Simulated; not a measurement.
# GaAgSe2: one candidate structure

Aim: relax GaAgSe2 from this start, structure reported for this formula (I-42d, No. 122), and see where it ends.

Program: an electronic-structure code. Level of theory: DFT PBE, scalar-relativistic, plane waves, PAW. These are calculated values, not measurements.

1 further run of the same task is left out (it didn't finish).

## Step 1: Starting point

Symmetry: I-42d, No. 122, tetragonal system. Conventional cell: a = 5.973 Å, b = 5.973 Å, c = 10.880 Å, α = 90.00°, β = 90.00°, γ = 90.00°. Ga (site symmetry -4) has 4 Se at 2.44 Å in its first shell of neighbours. Ag (site symmetry -4) is surrounded by 4 Se at 2.58 Å. Se (site symmetry 2) is surrounded by 2 Ga at 2.44 Å and 2 Ag at 2.58 Å.

As a file:

```
Ga Ag Se
1.0
    -2.98650    2.98650    5.44000
     2.98650   -2.98650    5.44000
     2.98650    2.98650   -5.44000
Ga Ag Se
2 2 4
Direct
  0.50000 0.50000 0.00000
  0.25000 0.75000 0.50000
  0.00000 0.00000 0.00000
  0.75000 0.25000 0.50000
  0.37500 0.39500 0.52000
  0.60500 0.12500 0.98000
  0.87500 0.85500 0.48000
  0.14500 0.62500 0.02000
```

## Step 2: Probe: one point at the start

input.yaml reads:

```yaml
crystal:
  lattice:
    - [-2.9865, 2.9865, 5.44]
    - [2.9865, -2.9865, 5.44]
    - [2.9865, 2.9865, -5.44]
  atoms:
    - { symbol: Ga, position: [0.5, 0.5, 0.0] }
    - { symbol: Ga, position: [0.25, 0.75, 0.5] }
    - { symbol: Ag, position: [0.0, 0.0, 0.0] }
    - { symbol: Ag, position: [0.75, 0.25, 0.5] }
    - { symbol: Se, position: [0.375, 0.395, 0.52] }
    - { symbol: Se, position: [0.605, 0.125, 0.98] }
    - { symbol: Se, position: [0.875, 0.855, 0.48] }
    - { symbol: Se, position: [0.145, 0.625, 0.02] }
basis:
  ecutwfc: 420
kpoints:
  mp_grid: { grid: [4, 4, 4] }
hamiltonian:
  xc: pbe
scf:
  occupations: { method: gaussian, width: 0.1 }
  lower_state_search: "off"
output:
  forces: true
  stress: true
  eigenvalues: true
```

On the command line:

```bash
> dft run input.yaml --threads 1 --pin off --max-ram 2560MiB --backend cpu --events-out ev --progress --plain --runs-dir out
```

What it wrote, cut to the lines that bear on the results:

```text
[...]
SCF converged after 7 iterations
Free energy (F): -44626.932655 eV
[...]
E sigma→0 (E₀):  -44626.932439 eV
Entropy (-TS):   -0.000432 eV (-0.054 meV/atom)
Fermi energy:    8.441402 eV
[...]
--- Forces (eV/Å), atoms counted from 1 ---
  atom   1  Ga     0.00000000    -0.00000000     0.00000000
  atom   2  Ga     0.00000000     0.00000000     0.00000000
  atom   3  Ag     0.00000000     0.00000000    -0.00000000
  atom   4  Ag     0.00000000    -0.00000000    -0.00000000
  atom   5  Se     0.39323021     0.00000000     0.00000000
  atom   6  Se    -0.00000000    -0.39323021    -0.00000000
  atom   7  Se    -0.39323021     0.00000000     0.00000000
  atom   8  Se    -0.00000000     0.39323021     0.00000000
[...]
--- Stress (GPa, compression-positive) ---
        3.049266       0.000000       0.000000
        0.000000       3.049266       0.000000
        0.000000      -0.000000       3.496508
  P = ⅓ Tr σ = 3.1983 GPa (31.983 kbar)
--- Band table (eV; the first three rows and the last of 13) ---
[...]
```

Wall time 18 s (1 thread of Arm Neoverse V2, shared host); peak memory 0.5 GiB.

Read-out: pressure 3.2 GPa, largest force 0.39 eV/Å, gap on this mesh 0.24 eV. By this gap the next run takes a mesh of 8×8×8 and a smearing of 0.01 eV.

## Step 3: The relaxation

input.yaml: that of step 2 with these lines changed.

```diff
@@ -17,3 +17,3 @@
 kpoints:
-  mp_grid: { grid: [4, 4, 4] }
+  mp_grid: { grid: [8, 8, 8] }
 hamiltonian:
@@ -21,4 +21,3 @@
 scf:
-  occupations: { method: gaussian, width: 0.1 }
-  lower_state_search: "off"
+  occupations: { method: gaussian, width: 0.01 }
 output:
@@ -27 +26,6 @@
   eigenvalues: true
+relax:
+  adjacent_minimum: "off"
+  f_tol: 0.01
+  max_steps: 80
+  cell: { stress_tol: 0.05 }
```

On the command line:

```bash
> dft run input.yaml --threads 1 --pin off --max-ram 2560MiB --backend cpu --events-out ev --progress --plain --runs-dir out
```

What it wrote:

```text
Warning: RAYON_NUM_THREADS=1 ignored (pool sized by the plan → 1); use --threads N
Engine: dft, aarch64-unknown-linux-gnu
Pseudopotentials: kind: paw
Pseudopotential: Ga, paw, valence charge 13, recommended cutoff 420 eV (normal), Ga.paw
Pseudopotential: Ag, paw, valence charge 19, recommended cutoff 420 eV (normal), Ag.paw
Pseudopotential: Se, paw, valence charge 16, recommended cutoff 420 eV (normal), Se.paw
Functional definition: PBE
  parameter kappa = 0.804
  parameter beta = 0.06672455060314922
  exchange = pbe_x(kappa = kappa, mu = beta*pi^2/3)
  correlation = pbe_c(beta = beta)
Crystal: 8 atoms, lattice volume = 194.081 Å³
Basis set: ecut = 420 eV, 3751 PW (Γ), exchange–correlation on 96×96×96 points (8 copies of the dense FFT grid, shifted against one another)
Bands: 77, of which v1, the nominal top of the filled ones, is band 64 counted from 1 (63 counted from 0)
Symmetry: 8 space group operations
Space group: I-42d (ITA 122), of the structure as read, at distance tolerance 5.8e-5 Å
k-points: 59 of 512 (time reversal used)
Non-local potential: Ga, projectors of the file, l = 0: 2, l = 1: 2, l = 2: 3, l = 3: 1
Non-local potential: Ag, projectors of the file, l = 0: 3, l = 1: 2, l = 2: 2, l = 3: 1
Non-local potential: Se, projectors of the file, l = 0: 2, l = 1: 2, l = 2: 3, l = 3: 1
PAW form: soft (Blöchl's): semilocal exchange-correlation on the pseudo side does not see the compensation charge
PAW one-centre angular grid: Ga, 590 points (default); XC on 64 Gauss nodes
PAW one-centre angular grid: Ag, 590 points (default); XC on 64 Gauss nodes
PAW one-centre angular grid: Se, 590 points (default); XC on 64 Gauss nodes
Initial density: superposition of atomic densities (neutral atoms: chi_scale 0, normalization atom), corrected by the library's trained network
Initial wavefunctions: pseudopotential atomic-orbital guess
Functional: x = pbe(κ = 0.804, μ = 0.2195149727645171), c = pbe(β = 0.06672455060314922)
SCF iter   1: F=—  HF=-44626.936734 eV  |F-HF|=—  |Δ(HF+E_count)|=         —  Δρ=6.80e-4  dr2=8.22e-4  ethr=1.77e-3  ⟨swp⟩=5.8  Hψ=15195  notcnv=0  defer=4
preconditioner: auto → Resta (q_TF=auto, 2.545 Å⁻¹)  ε∞=4.3  [insulator: Δε(μ)=0.234 eV  Ē_g=12.520 eV  σ=0.010 eV  W_gap=1.00  n_scr=60 (ndim 8)  ℏωp=22.6 eV  f_vac=0.137  D(μ)=0.00/eV (n_scr^D=0)  ε∞_Penn≈4.3]
SCF iter   2: F=—  HF=-44626.940558 eV  |F-HF|=—  |Δ(HF+E_count)|=   3.82e-3  Δρ=3.94e-4  dr2=2.30e-4  ethr=6.42e-7  ⟨swp⟩=3.0  Hψ=10602  notcnv=0  defer=420
SCF iter   3: F=—  HF=-44626.940671 eV  |F-HF|=—  |Δ(HF+E_count)|=   1.12e-4  Δρ=1.37e-4  dr2=2.65e-5  ethr=1.80e-7  ⟨swp⟩=2.0  Hψ=6540  notcnv=0  defer=420
SCF iter   4: F=—  HF=-44626.940706 eV  |F-HF|=—  |Δ(HF+E_count)|=   3.58e-5  Δρ=4.74e-5  dr2=2.71e-6  ethr=2.07e-8  ⟨swp⟩=2.0  Hψ=7710  notcnv=0  defer=420
SCF iter   5: F=—  HF=-44626.940710 eV  |F-HF|=—  |Δ(HF+E_count)|=   3.58e-6  Δρ=2.16e-5  dr2=7.12e-7  ethr=2.12e-9  ⟨swp⟩=2.0  Hψ=6247  notcnv=0  defer=420
SCF iter   6: F=—  HF=-44626.940711 eV  |F-HF|=—  |Δ(HF+E_count)|=   1.27e-6  Δρ=9.94e-6  dr2=1.80e-7  ethr=5.56e-10  ⟨swp⟩=2.0  Hψ=6247  notcnv=0  defer=420
SCF iter   7: F=-44626.940711 eV  HF=-44626.940711 eV  |F-HF|=2.76e-8  |Δ(HF+E_count)|=   3.01e-8  Δρ=3.40e-6  dr2=2.44e-8  ethr=7.81e-11  ⟨swp⟩=8.3  Hψ=19751  notcnv=0
SCF 1 converged in 7 iterations: F = -44626.940711 eV  dr2 = 2.44e-8
relax step   1: F+E_penalty+E_count = -44626.94071122 eV  Δ(F+E_penalty+E_count) = +0.000e0 eV  max|allowed force component| = 3.867e-1 eV/Å  Δτ_max = 0.0000 Å  P = +3.208 GPa  Ω = 194.081 Å³  (7 SCF iters, dr2 threshold 1.00e-7 eV, accepted)
Crystal: 8 atoms, lattice volume = 206.419 Å³
Basis set: ecut = 420 eV, 4051 PW (Γ), exchange–correlation on 96×96×96 points (8 copies of the dense FFT grid, shifted against one another)
Initial density: handed on by an earlier stage of this run
Initial wavefunctions: those handed on with the density
iter 1 solved again at ethr=4.57e-5 eV; its pass at ethr=3.10e-3 eV (dr2=5.85e-2 eV) is discarded
SCF iter   1: F=—  HF=-44627.105190 eV  |F-HF|=—  |Δ(HF+E_count)|=         —  Δρ=5.23e-3  dr2=6.00e-2  ethr=4.57e-5  ⟨swp⟩=2.9  Hψ=24115  notcnv=0
preconditioner: auto → Resta (q_TF=auto, 2.519 Å⁻¹)  ε∞=4.2  [insulator: Δε(μ)=0.265 eV  Ē_g=12.248 eV  σ=0.010 eV  W_gap=1.00  n_scr=60 (ndim 8)  ℏωp=21.9 eV  f_vac=0.163  D(μ)=0.00/eV (n_scr^D=0)  ε∞_Penn≈4.2]
SCF iter   2: F=—  HF=-44627.090848 eV  |F-HF|=—  |Δ(HF+E_count)|=   1.43e-2  Δρ=2.33e-3  dr2=8.41e-3  ethr=4.57e-5  ⟨swp⟩=3.1  Hψ=7052  notcnv=0
SCF iter   3: F=—  HF=-44627.089840 eV  |F-HF|=—  |Δ(HF+E_count)|=   1.01e-3  Δρ=7.95e-4  dr2=1.18e-3  ethr=6.57e-6  ⟨swp⟩=3.1  Hψ=9332  notcnv=0
SCF iter   4: F=—  HF=-44627.090167 eV  |F-HF|=—  |Δ(HF+E_count)|=   3.27e-4  Δρ=2.92e-4  dr2=2.24e-4  ethr=9.25e-7  ⟨swp⟩=2.1  Hψ=7437  notcnv=0
SCF iter   5: F=—  HF=-44627.090335 eV  |F-HF|=—  |Δ(HF+E_count)|=   1.68e-4  Δρ=1.21e-4  dr2=3.30e-5  ethr=1.75e-7  ⟨swp⟩=2.0  Hψ=6912  notcnv=0
SCF iter   6: F=—  HF=-44627.090326 eV  |F-HF|=—  |Δ(HF+E_count)|=   8.83e-6  Δρ=5.04e-5  dr2=6.05e-6  ethr=2.58e-8  ⟨swp⟩=2.9  Hψ=8527  notcnv=0
SCF iter   7: F=-44627.090337 eV  HF=-44627.090337 eV  |F-HF|=5.69e-7  |Δ(HF+E_count)|=   1.04e-5  Δρ=1.23e-5  dr2=4.42e-7  ethr=6.25e-10  ⟨swp⟩=4.7  Hψ=21569  notcnv=0
SCF 2 converged in 7 iterations: F = -44627.090337 eV  dr2 = 4.42e-7
relax step   2: F+E_penalty+E_count = -44627.09033716 eV  Δ(F+E_penalty+E_count) = -1.496e-1 eV  max|allowed force component| = 5.056e-2 eV/Å  Δτ_max = 0.0589 Å  P = -0.095 GPa  Ω = 206.419 Å³  energy of the carried Pulay correction = -2.487e-3 eV  (7 SCF iters, dr2 threshold 8.00e-7 eV, accepted)
Crystal: 8 atoms, lattice volume = 205.969 Å³
iter 1 solved again at ethr=2.14e-7 eV; its pass at ethr=3.10e-3 eV (dr2=2.74e-4 eV) is discarded
SCF iter   1: F=—  HF=-44627.091357 eV  |F-HF|=—  |Δ(HF+E_count)|=         —  Δρ=4.24e-4  dr2=3.20e-4  ethr=2.14e-7  ⟨swp⟩=3.0  Hψ=18800  notcnv=0
preconditioner: auto → Resta (q_TF=auto, 2.520 Å⁻¹)  ε∞=4.2  [insulator: Δε(μ)=0.214 eV  Ē_g=12.265 eV  σ=0.010 eV  W_gap=1.00  n_scr=60 (ndim 8)  ℏωp=22.0 eV  f_vac=0.158  D(μ)=0.00/eV (n_scr^D=0)  ε∞_Penn≈4.2]
SCF iter   2: F=—  HF=-44627.091277 eV  |F-HF|=—  |Δ(HF+E_count)|=   8.04e-5  Δρ=1.92e-4  dr2=4.74e-5  ethr=2.14e-7  ⟨swp⟩=2.0  Hψ=5673  notcnv=0
SCF iter   3: F=—  HF=-44627.091286 eV  |F-HF|=—  |Δ(HF+E_count)|=   8.85e-6  Δρ=5.84e-5  dr2=4.93e-6  ethr=3.70e-8  ⟨swp⟩=2.0  Hψ=7847  notcnv=0
SCF iter   4: F=—  HF=-44627.091287 eV  |F-HF|=—  |Δ(HF+E_count)|=   1.05e-6  Δρ=2.19e-5  dr2=8.81e-7  ethr=3.86e-9  ⟨swp⟩=2.0  Hψ=6667  notcnv=0
SCF iter   5: F=—  HF=-44627.091287 eV  |F-HF|=—  |Δ(HF+E_count)|=   4.06e-7  Δρ=9.67e-6  dr2=1.52e-7  ethr=1.25e-10  ⟨swp⟩=6.2  Hψ=20975  notcnv=0
SCF iter   6: F=-44627.091287 eV  HF=-44627.091287 eV  |F-HF|=1.44e-8  |Δ(HF+E_count)|=   1.04e-7  Δρ=2.38e-6  dr2=1.47e-8  ethr=1.19e-10  ⟨swp⟩=5.1  Hψ=15108  notcnv=0
SCF 3 converged in 6 iterations: F = -44627.091287 eV  dr2 = 1.47e-8
relax step   3: F+E_penalty+E_count = -44627.09128718 eV  Δ(F+E_penalty+E_count) = -9.500e-4 eV  max|allowed force component| = 8.372e-3 eV/Å  Δτ_max = 0.0059 Å  P = -0.016 GPa  Ω = 205.969 Å³  energy of the carried Pulay correction = -2.399e-3 eV  (6 SCF iters, dr2 threshold 1.60e-7 eV, accepted)
Initial wavefunctions: pseudopotential atomic-orbital guess (no wavefunctions were taken with the density)
iter 1 solved again at ethr=1.52e-7 eV; its pass at ethr=3.10e-3 eV (dr2=1.94e-4 eV) is discarded
SCF iter   1: F=—  HF=-44627.055143 eV  |F-HF|=—  |Δ(HF+E_count)|=         —  Δρ=8.49e-4  dr2=5.76e-5  ethr=1.52e-7  ⟨swp⟩=3.1  Hψ=26881  notcnv=0
preconditioner: auto → Resta (q_TF=auto, 2.520 Å⁻¹)  ε∞=4.2  [insulator: Δε(μ)=0.221 eV  Ē_g=12.270 eV  σ=0.010 eV  W_gap=1.00  n_scr=60 (ndim 8)  ℏωp=22.0 eV  f_vac=0.158  D(μ)=0.00/eV (n_scr^D=0)  ε∞_Penn≈4.2]
SCF iter   2: F=—  HF=-44627.083597 eV  |F-HF|=—  |Δ(HF+E_count)|=   2.85e-2  Δρ=4.30e-4  dr2=1.14e-5  ethr=4.50e-8  ⟨swp⟩=2.0  Hψ=6846  notcnv=0
SCF iter   3: F=—  HF=-44627.092222 eV  |F-HF|=—  |Δ(HF+E_count)|=   8.63e-3  Δρ=1.50e-4  dr2=2.02e-6  ethr=8.88e-9  ⟨swp⟩=2.0  Hψ=8967  notcnv=0
SCF iter   4: F=—  HF=-44627.093393 eV  |F-HF|=—  |Δ(HF+E_count)|=   1.17e-3  Δρ=3.07e-5  dr2=4.82e-7  ethr=1.58e-9  ⟨swp⟩=2.0  Hψ=6667  notcnv=0
SCF iter   5: F=—  HF=-44627.093434 eV  |F-HF|=—  |Δ(HF+E_count)|=   4.09e-5  Δρ=5.76e-6  dr2=9.18e-8  ethr=3.77e-10  ⟨swp⟩=2.0  Hψ=6667  notcnv=0
SCF iter   6: F=—  HF=-44627.093434 eV  |F-HF|=—  |Δ(HF+E_count)|=   5.96e-7  Δρ=2.42e-6  dr2=2.56e-8  ethr=7.17e-11  ⟨swp⟩=2.0  Hψ=6667  notcnv=0
SCF iter   7: F=—  HF=-44627.093434 eV  |F-HF|=—  |Δ(HF+E_count)|=   3.33e-8  Δρ=9.01e-7  dr2=2.46e-9  ethr=2.00e-11  ⟨swp⟩=2.0  Hψ=6667  notcnv=0
SCF iter   8: F=—  HF=-44627.093434 eV  |F-HF|=—  |Δ(HF+E_count)|=   4.66e-9  Δρ=2.69e-7  dr2=2.13e-10  ethr=1.93e-12  ⟨swp⟩=2.0  Hψ=6667  notcnv=0
SCF iter   9: F=-44627.093434 eV  HF=-44627.093434 eV  |F-HF|=2.84e-10  |Δ(HF+E_count)|=  1.96e-10  Δρ=1.08e-7  dr2=1.15e-11  ethr=1.00e-12  ⟨swp⟩=4.1  Hψ=15664  notcnv=0
SCF 4 converged in 9 iterations: F = -44627.093434 eV  dr2 = 1.15e-11
relax step   4: F+E_penalty+E_count = -44627.09343420 eV  Δ(F+E_penalty+E_count) = -2.147e-3 eV  max|allowed force component| = 8.194e-3 eV/Å  Δτ_max = 0.0000 Å  P = -0.023 GPa  Ω = 205.969 Å³  stress off target by 3.21e-2 GPa  SCF on the basis re-selected at this cell (its energy is not comparable with the rows above)  (9 SCF iters)
basis re-selected at this cell: Δ(F+E_penalty+E_count) = -2.147e-3 eV, ΔP = -0.007 GPa vs the last step (what re-selecting the basis moved, of the pressure what is left beyond the Pulay correction that the steps carried, after the strain that the cell walked since its last selection, with what the two solves' SCF thresholds leave and, on support functions, any second-order correction that the steps lacked; it is no measure of the basis error at this ecutwfc). This SCF's stress stands 3.21e-2 GPa from its target on what of the cell is left free (relax.cell.stress_tol is 5.00e-2 GPa) and its largest allowed force component is 8.19e-3 eV/Å (relax.f_tol is 1.00e-2 eV/Å): within both
SCF converged after 9 iterations
Free energy (F): -44627.093434 eV
Harris-Foulkes:  -44627.093434 eV  (|F-HF|=2.84e-10)
Internal energy: -44627.093434 eV  (E = F + TS)
E sigma→0 (E₀):  -44627.093434 eV
Fermi energy:    7.453063 eV
--- Per-component energies (eV) ---
  E_band       = -2499.332300
  E_kinetic    = 1757.536822
  E_local      = -20912.341771  (includes V_loc(G=0)·N_el)
  E_nonlocal   = -1366.354545
  E_hartree    = 9888.224498
  E_xc         = -920.412856
  E_vxc        = -972.691066  (∫ρ·V_xc dr)
  E_paw        = -19434.486301  (= ΣΔE_a)
  E_vpaw       = -781.928405  (= ΣTr[D̂ρ^β])
  E_aug_tail   = -0.001953  (compensation charges beyond the density's cutoff)
  E_ewald      = -13639.257328
  E_smearing   = -0.000000  (= −TS)
  E_closure    = -0.000000  (closes the sum)
  Σ components = -44627.093434   (vs F -44627.093434, Δ=0.00e0)
--- Forces (eV/Å), atoms counted from 1 ---
  atom   1  Ga    -0.00000000    -0.00000000    -0.00000000
  atom   2  Ga     0.00000000    -0.00000000    -0.00000000
  atom   3  Ag     0.00000000     0.00000000    -0.00000000
  atom   4  Ag     0.00000000     0.00000000    -0.00000000
  atom   5  Se    -0.00819426    -0.00000000     0.00000000
  atom   6  Se    -0.00000000     0.00819426     0.00000000
  atom   7  Se     0.00819426     0.00000000     0.00000000
  atom   8  Se    -0.00000000    -0.00819426    -0.00000000
  max |Σ_I F_I| component: 3.47e-17 eV/Å
--- Stress (GPa, compression-positive) ---
       -0.032121      -0.000000      -0.000000
       -0.000000      -0.032121       0.000000
       -0.000000       0.000000      -0.005537
  P = ⅓ Tr σ = -0.0233 GPa (-0.233 kbar)
--- Band table (eV; the first three rows and the last of 59) ---
  k-point 0: bands = ["-83.2540", "-83.2540", "-46.7778", "-46.7772", "-46.7550", "-46.7550", "-46.7547", "-46.7547", "-40.0489", "-40.0489", "-40.0489", "-40.0489", "-40.0453", "-40.0452", "-40.0451", "-40.0451", "-39.9857", "-39.9857", "-39.9856", "-39.9856", "-39.9495", "-39.9493", "-39.9491", "-39.9491", "-39.9378", "-39.9378", "-39.9377", "-39.9377", "-7.6736", "-7.6712", "-7.6712", "-7.5573", "-7.5444", "-7.5444", "-7.5042", "-7.4969", "-7.4958", "-7.4855", "-6.1955", "-4.9692", "-4.9692", "-4.9277", "0.2572", "2.1298", "3.0899", "3.1341", "3.4967", "3.4967", "3.5414", "3.5958", "3.5958", "3.8011", "4.1571", "4.1571", "4.2643", "4.3382", "4.6879", "4.9708", "5.4775", "5.5776", "5.5776", "7.1084", "7.1084", "7.3445", "7.5616", "9.9024", "10.2366", "11.6005", "11.6948", "11.6948", "12.3023", "12.3791", "12.6750", "12.6750", "14.5890", "14.5890", "14.7933"]
  k-point 1: bands = ["-83.2540", "-83.2540", "-46.7778", "-46.7772", "-46.7550", "-46.7550", "-46.7548", "-46.7548", "-40.0489", "-40.0489", "-40.0489", "-40.0488", "-40.0453", "-40.0452", "-40.0451", "-40.0451", "-39.9857", "-39.9857", "-39.9856", "-39.9856", "-39.9494", "-39.9493", "-39.9491", "-39.9491", "-39.9378", "-39.9378", "-39.9377", "-39.9377", "-7.6743", "-7.6723", "-7.6673", "-7.5572", "-7.5511", "-7.5450", "-7.5036", "-7.4970", "-7.4953", "-7.4858", "-6.1353", "-5.0199", "-4.9938", "-4.9325", "0.3240", "1.9910", "3.0628", "3.1619", "3.2673", "3.4397", "3.5869", "3.6978", "3.8822", "3.9089", "4.0636", "4.1817", "4.3045", "4.4905", "4.6224", "4.8652", "5.2960", "5.7632", "5.7793", "6.2548", "7.0667", "7.1634", "8.3702", "10.0793", "10.5963", "11.1135", "11.5045", "12.0124", "12.4750", "12.5170", "12.6381", "13.0027", "14.1402", "14.2422", "15.6223"]
  k-point 2: bands = ["-83.2540", "-83.2540", "-46.7777", "-46.7773", "-46.7550", "-46.7550", "-46.7548", "-46.7548", "-40.0489", "-40.0489", "-40.0489", "-40.0488", "-40.0453", "-40.0452", "-40.0452", "-40.0452", "-39.9857", "-39.9857", "-39.9856", "-39.9856", "-39.9494", "-39.9493", "-39.9492", "-39.9492", "-39.9378", "-39.9378", "-39.9377", "-39.9377", "-7.6753", "-7.6747", "-7.6568", "-7.5699", "-7.5552", "-7.5467", "-7.5021", "-7.4973", "-7.4941", "-7.4868", "-5.9710", "-5.1473", "-5.0468", "-4.9588", "0.5009", "1.6877", "2.9746", "3.1527", "3.2813", "3.4163", "3.5794", "3.7719", "3.8052", "4.0038", "4.0958", "4.2033", "4.3311", "4.6271", "4.8090", "4.8878", "5.4244", "5.4627", "6.0688", "6.0847", "6.7934", "6.9585", "9.0519", "10.0369", "10.8274", "10.8701", "11.8636", "12.1035", "12.4276", "12.8137", "12.8482", "13.0713", "14.1535", "14.3457", "14.8734"]
  k-point 58: bands = ["-83.2540", "-83.2540", "-46.7775", "-46.7775", "-46.7551", "-46.7551", "-46.7547", "-46.7547", "-40.0489", "-40.0489", "-40.0488", "-40.0488", "-40.0453", "-40.0453", "-40.0451", "-40.0451", "-39.9857", "-39.9857", "-39.9856", "-39.9856", "-39.9494", "-39.9494", "-39.9491", "-39.9491", "-39.9378", "-39.9378", "-39.9377", "-39.9377", "-7.6736", "-7.6736", "-7.6255", "-7.6255", "-7.5396", "-7.5396", "-7.5035", "-7.5035", "-7.4883", "-7.4883", "-5.6205", "-5.6205", "-4.9836", "-4.9836", "1.0881", "1.0881", "3.2379", "3.2379", "3.5376", "3.5376", "3.6005", "3.6005", "4.0140", "4.0140", "4.2003", "4.2003", "4.3378", "4.3378", "4.6572", "4.6572", "5.9642", "5.9642", "6.0163", "6.0163", "6.5040", "6.5040", "9.7365", "9.7365", "10.1193", "10.1193", "10.7732", "10.7732", "11.6464", "11.6464", "14.1174", "14.1174", "14.5081", "14.5081", "15.1441"]
--- Relaxed structure (3 steps of the walk, 3 accepted, 1 SCFs on fresh bases) ---
  F+E_penalty+E_count = -44627.09343420 eV   max|allowed force component| = 8.194e-3 eV/Å   (the final SCF, on the basis selected at the relaxed cell)
  cell:  # Å, volume = 205.9686 Å³
    - [-3.024732624702168, 3.024732624702168, 5.6281691066644015]
    - [3.024732624702168, -3.024732624702168, 5.6281691066644015]
    - [3.024732624702168, 3.024732624702168, -5.6281691066644015]
  atoms:
    - { symbol: Ga, position: [0.5000000000000001, 0.5000000000000001, -3.630343788667426e-20] }
    - { symbol: Ga, position: [0.25, 0.7500000000000002, 0.5000000000000001] }
    - { symbol: Ag, position: [-1.8151718943335303e-20, -1.8151718943336275e-20, -3.6303437886671575e-20] }
    - { symbol: Ag, position: [0.7500000000000002, 0.25, 0.5000000000000001] }
    - { symbol: Se, position: [0.375, 0.40386460636774246, 0.5288646063677425] }
    - { symbol: Se, position: [0.5961353936322575, 0.12500000000000006, 0.9711353936322575] }
    - { symbol: Se, position: [0.8750000000000001, 0.8461353936322578, 0.4711353936322576] }
    - { symbol: Se, position: [0.15386460636774246, 0.625, 0.028864606367742407] }
```

Wall time 8 min (1 thread of Arm Neoverse V2, shared host); peak memory 0.91 GiB.

Relaxation path:

| step | E - E(step 1) (eV/cell) | largest force component (eV/Å) | pressure (GPa) | volume (Å³) |
| --- | --- | --- | --- | --- |
| 1 | 0.0000 | 0.3867 | 3.21 | 194.08 |
| 2 | -0.1496 | 0.0506 | -0.09 | 206.42 |
| 3 | -0.1506 | 0.0084 | -0.02 | 205.97 |
| 4 | -0.1527 | 0.0082 | -0.02 | 205.97 |

Step 1 is the start. Step 4 repeats the geometry before it on a plane-wave basis chosen anew for that cell, so its energy need not be comparable with the rows above.

Lengths and angles in the start's conventional setting:

|  | before | after | change |
| --- | --- | --- | --- |
| a (Å) | 5.973 | 6.049 | +1.3 % |
| b (Å) | 5.973 | 6.049 | +1.3 % |
| c (Å) | 10.880 | 11.256 | +3.5 % |
| volume (Å³/atom) | 24.26 | 25.75 | +6.1 % |
| shortest distance (Å) | 2.443 | 2.461 | +0.8 % |
| space group (0.01 Å) | I-42d | I-42d | same |

Forces and stress were held to the start's 8 operations: a distortion of lower symmetry was not tested.

[end of part 1 of 2]
